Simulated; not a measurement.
Input and command of a calculation (plane waves; scalar-relativistic PAW potentials unless the input names others):

```yaml
crystal:
  lattice:
    - [6.0452785391, 0.0, 0.0]
    - [0.0, 3.6923039791, 0.0]
    - [0.0, 0.0, 7.1583096625]
  atoms:
    - { symbol: Ca, position: [0.2538493679, 0.25, 0.9004228412] }
    - { symbol: Ca, position: [0.7461506321, 0.75, 0.0995771588] }
    - { symbol: Ca, position: [0.7538493679, 0.25, 0.5995771588] }
    - { symbol: Ca, position: [0.2461506321, 0.75, 0.4004228412] }
    - { symbol: F, position: [0.4923350715, 0.25, 0.1554507175] }
    - { symbol: F, position: [0.5076649285, 0.75, 0.8445492825] }
    - { symbol: F, position: [0.9923350715, 0.25, 0.3445492825] }
    - { symbol: F, position: [0.0076649285, 0.75, 0.6554507175] }
    - { symbol: F, position: [0.6393161973, 0.75, 0.4180585867] }
    - { symbol: F, position: [0.3606838027, 0.25, 0.5819414133] }
    - { symbol: F, position: [0.1393161973, 0.75, 0.0819414133] }
    - { symbol: F, position: [0.8606838027, 0.25, 0.9180585867] }
basis:
  ecutwfc: 420
kpoints:
  mp_grid: { grid: [4, 6, 4] }
hamiltonian:
  xc: pbe
scf:
  occupations: { method: gaussian, width: 0.02 }
  convergence: { dr2_threshold: 1.0e-11 }
output:
  forces: true
  eigenvalues: true
  stress: true
```

```bash
dft run input.yaml --threads 2 --pin off --max-ram 5120MiB --backend cpu --events-out ev --progress --plain --runs-dir out
```

Abridged log:
```
Basis set: ecut = 420 eV, 3107 PW (Γ), exchange–correlation on 90×50×96 points (8 copies of the dense FFT grid, shifted against one another)
Bands: 60, of which v1, the nominal top of the filled ones, is band 48 counted from 1 (47 counted from 0)
Symmetry: 8 space group operations
k-points: 36 of 96
SCF iter   1: F=—  HF=-13758.591697 eV  |F-HF|=—  |Δ(HF+E_count)|=         —  Δρ=8.66e-4  dr2=8.25e-4  ethr=1.77e-3  ⟨swp⟩=10.8  Hψ=10859  notcnv=0  defer=1
SCF iter   2: F=—  HF=-13758.594082 eV  |F-HF|=—  |Δ(HF+E_count)|=   2.39e-3  Δρ=4.48e-4  dr2=2.26e-4  ethr=8.59e-7  ⟨swp⟩=2.7  Hψ=4469  notcnv=0  defer=178
SCF iter   3: F=—  HF=-13758.594482 eV  |F-HF|=—  |Δ(HF+E_count)|=   4.00e-4  Δρ=2.63e-4  dr2=6.83e-5  ethr=2.36e-7  ⟨swp⟩=2.0  Hψ=3484  notcnv=0  defer=94
automatic band count: iteration 3 solves 56 bands in place of 60: the levels show a gap, and the empty bands left out lie too high to hold charge; the band table lists the bands solved (type scf.n_extra_bands for more)
SCF iter   4: F=—  HF=-13758.594550 eV  |F-HF|=—  |Δ(HF+E_count)|=   6.83e-5  Δρ=6.54e-5  dr2=7.92e-6  ethr=7.12e-8  ⟨swp⟩=2.0  Hψ=2764  notcnv=0  defer=94
SCF iter   5: F=—  HF=-13758.594555 eV  |F-HF|=—  |Δ(HF+E_count)|=   4.50e-6  Δρ=2.15e-5  dr2=5.99e-7  ethr=8.25e-9  ⟨swp⟩=2.5  Hψ=3172  notcnv=0  defer=94
SCF iter   6: F=—  HF=-13758.594556 eV  |F-HF|=—  |Δ(HF+E_count)|=   1.16e-6  Δρ=1.03e-5  dr2=9.45e-8  ethr=6.24e-10  ⟨swp⟩=2.8  Hψ=3521  notcnv=0  defer=94
SCF iter   7: F=—  HF=-13758.594556 eV  |F-HF|=—  |Δ(HF+E_count)|=   2.69e-9  Δρ=2.29e-6  dr2=6.28e-9  ethr=9.85e-11  ⟨swp⟩=2.0  Hψ=3484  notcnv=0  defer=94
SCF iter   8: F=—  HF=-13758.594556 eV  |F-HF|=—  |Δ(HF+E_count)|=   2.56e-9  Δρ=3.19e-7  dr2=1.72e-10  ethr=6.54e-12  ⟨swp⟩=2.0  Hψ=3422  notcnv=0  defer=94
SCF iter   9: F=—  HF=-13758.594556 eV  |F-HF|=—  |Δ(HF+E_count)|=  2.27e-10  Δρ=7.70e-8  dr2=1.08e-11  ethr=1.00e-12  ⟨swp⟩=1.8  Hψ=2499  notcnv=0  defer=94
SCF iter  10: F=-13758.594556 eV  HF=-13758.594556 eV  |F-HF|=1.82e-12  |Δ(HF+E_count)|=  7.28e-12  Δρ=2.01e-8  dr2=5.36e-13  ethr=1.00e-12  ⟨swp⟩=10.1  Hψ=8671  notcnv=0
SCF 1 converged in 10 iterations: F = -13758.594556 eV  dr2 = 5.36e-13
SCF converged after 10 iterations
Free energy (F): -13758.594556 eV
Harris-Foulkes:  -13758.594556 eV  (|F-HF|=1.82e-12)
Internal energy: -13758.594556 eV  (E = F + TS)
E sigma→0 (E₀):  -13758.594556 eV
Fermi energy:    7.245637 eV
--- Forces (eV/Å), atoms counted from 1 ---
  atom   1  Ca     0.00023291     0.00000000    -0.00014461
  atom   2  Ca    -0.00023291     0.00000000     0.00014461
  atom   3  Ca     0.00023291     0.00000000     0.00014461
  atom   4  Ca    -0.00023291     0.00000000    -0.00014461
  atom   5  F      0.00022996     0.00000000    -0.00010488
  atom   6  F     -0.00022996     0.00000000     0.00010488
  atom   7  F      0.00022996     0.00000000     0.00010488
  atom   8  F     -0.00022996     0.00000000    -0.00010488
  atom   9  F      0.00005898     0.00000000     0.00025827
  atom  10  F     -0.00005898     0.00000000    -0.00025827
  atom  11  F      0.00005898     0.00000000    -0.00025827
  atom  12  F     -0.00005898     0.00000000     0.00025827
--- Stress (GPa, compression-positive) ---
       -1.668621       0.000000       0.000000
        0.000000      -1.612121       0.000000
        0.000000       0.000000      -1.626587
  P = ⅓ Tr σ = -1.6358 GPa (-16.358 kbar)
```

Apart from outputs, empty bands and the relaxation, which only the reference makes, the input differs from a reference run on usual settings in scf.convergence.dr2_threshold: not typed → 1e-11. The reference, at the same geometry, ended its own course with pressure -1.64 GPa, largest force 0.000 eV/Å, gap on the mesh 7.26 eV. This run converged in 10 SCF iterations with an energy at zero smearing within 0.01 meV/atom of the reference's, pressure -1.64 GPa, largest force 0.000 eV/Å, gap on the mesh 7.26 eV.

The run took 12 s on 2 threads of Arm Neoverse V1, on a shared host, peak memory 0.55 GiB.